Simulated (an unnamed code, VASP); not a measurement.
This is a calculation of Cd3Se for VASP 6.6.1.

File INCAR:

```
  ALGO = Normal
  EDIFF = 1E-7
  ENCUT = 520
  GGA = PE
  ISIF = 2
  ISMEAR = -1
  LASPH = True
  LCHARG = False
  LREAL = False
  LWAVE = False
  NBANDS = 29
  NELM = 80
  PREC = Accurate
  SIGMA = 0.05
```

KPOINTS

```
k-points
0
Gamma
  9 9 9
```

Contents of POSCAR:

```
Cd3Se
1.0
   -2.0409530000      2.0409530000      6.0870800000
    2.0409530000     -2.0409530000      6.0870800000
    2.0409530000      2.0409530000     -6.0870800000
Cd Se
3 1
Direct
    0.5021220000      0.5161140000      0.0205560000
    0.2557760000      0.7534970000      0.5022830000
    0.7477420000      0.2477530000      0.4918450000
    0.0123490000      0.0105730000      0.0210800000
```

Potentials or basis: VASP PAW PBE potentials, release 64 (Cd, Se).

Command:

```bash
$ cat potpaw_PBE.64/Cd/POTCAR potpaw_PBE.64/Se/POTCAR > POTCAR
$ mpirun -np 1 vasp_std > vasp.out
```

Question: Translate it to the unnamed code. Potentials there: unnamed-code PAW.

Answer: As run (the cutoff follows the program's own potentials):

Contents of input.yaml:

```yaml
crystal:
  lattice:
    - [-2.040953, 2.040953, 6.08708]
    - [2.040953, -2.040953, 6.08708]
    - [2.040953, 2.040953, -6.08708]
  atoms:
    - { symbol: Cd, position: [0.502122, 0.516114, 0.020556] }
    - { symbol: Cd, position: [0.255776, 0.753497, 0.502283] }
    - { symbol: Cd, position: [0.747742, 0.247753, 0.491845] }
    - { symbol: Se, position: [0.012349, 0.010573, 0.02108] }
hamiltonian:
  xc: pbe
  pseudopotentials: { kind: paw }
kpoints:
  mp_grid: { grid: [9, 9, 9] }
scf:
  occupations: { method: fermi_dirac, width: 0.05 }
output:
  forces: true
  stress: true
  eigenvalues: true
```

Potentials or basis: unnamed-code PAW.

Run with:

```sh
$ dft run input.yaml --threads 2 --pin off --max-ram 5120MiB --backend cpu --events-out ev --progress --plain --runs-dir out
```

Both were run:

|  | VASP | unnamed code | unnamed code less VASP |
| --- | --- | --- | --- |
| gap on the k mesh at the Fermi level (eV) | none | none | - |
| pressure (GPa) | -0.2 | -0.5 | -0.23 |
| largest component of the traceless stress (GPa) | 0.74 | 0.88 | +0.140 |
| rms of the force components (eV/Å) | 0.056 | 0.054 | -0.0021 |

Atom by atom the forces differ by 0.002 eV/Å (rms over components). A gap of «none» marks a metal or a gap that the smearing closes. The two sets of potentials don't hold the same shells in valence.

How long it took:

|  | VASP | unnamed code |
| --- | --- | --- |
| wall time | not given | 80 s |
| run on | 1 core | 2 threads |
| processor | Intel Xeon Platinum 8259CL (Skylake/Cascade Lake) | Arm Neoverse V2 |
| launch command | `mpirun -np 1 vasp_std > vasp.out` | `dft run input.yaml --threads 2 --pin off --max-ram 5120MiB --backend cpu --events-out ev --progress --plain --runs-dir out` |

Each run was timed once on a host shared with other jobs, which can slow it. A run may also have computed things that aren't shown. The unnamed code was a development build.
